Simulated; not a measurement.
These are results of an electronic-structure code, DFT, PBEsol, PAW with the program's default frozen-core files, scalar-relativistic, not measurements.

Fixed geometries (conventional cell, sites, source; prototypes and MP cells may be hypothetical) and settings:

TaC: Fm-3m, a = 4.45 Å, b = 4.45 Å, c = 4.45 Å, α = 90.00°, β = 90.00°, γ = 90.00°; Ta 4a (0.000 0.000 0.000), C 4b (0.500 0.000 0.000); COD 9008731, reported; 13×13×13 k mesh, smearing 0.08 eV, no spin
TaGa3: I4/mmm, a = 3.79 Å, b = 3.79 Å, c = 8.66 Å, α = 90.00°, β = 90.00°, γ = 90.00°; Ta 2a (0.000 0.000 0.000), Ga 2b (0.500 0.500 0.000), Ga 4d (0.000 0.500 0.250); MP-relaxed cell mp-11416; 14×14×14 k mesh, smearing 0.03 eV, no spin
TaInSe2: P-6m2, a = 3.44 Å, b = 3.44 Å, c = 9.35 Å, α = 90.00°, β = 90.00°, γ = 120.00°; Ta 1f (0.667 0.333 0.500), In 1c (0.333 0.667 0.000), Se 2h (0.333 0.667 0.677); MP-relaxed cell mp-999136; 11×11×4 k mesh, smearing 0.03 eV, no spin
TaN: Fm-3m, a = 4.36 Å, b = 4.36 Å, c = 4.36 Å, α = 90.00°, β = 90.00°, γ = 90.00°; Ta 4b (0.500 0.000 0.000), N 4a (0.000 0.000 0.000); COD 2310957, reported; 9×9×9 k mesh, smearing 0.02 eV, no spin

The all-electron partner is LAPW in the same program with basis error targets of 0.25 to 1 meV/atom; PAW takes its default cutoffs.

No spin–orbit coupling, which matters for the heavy atoms here.

**Question.** Order by the pressure from PAW less that from all-electron LAPW at the same cell and mesh, lowest value first.
A. TaGa3 (I4/mmm)
B. TaInSe2 (P-6m2)
C. TaC (Fm-3m)
D. TaN (Fm-3m)

**Answer.** A (-0.05 GPa), B (-0.03 GPa), D (+0.03 GPa), C (+0.14 GPa).

Timing: 8 timed runs behind this (inputs of 2 to 4 atoms) took 10 s to 7.2 min of wall time each (median 43 s), on one thread of various Arm Neoverse and Intel Xeon processors (where recorded). Launch command of the longest: `dft run input.yaml --threads 1 --pin off --max-ram 4096MiB --backend cpu --events-out ev --progress --plain --runs-dir out`. Some hosts were shared with other jobs. The program was a development build.
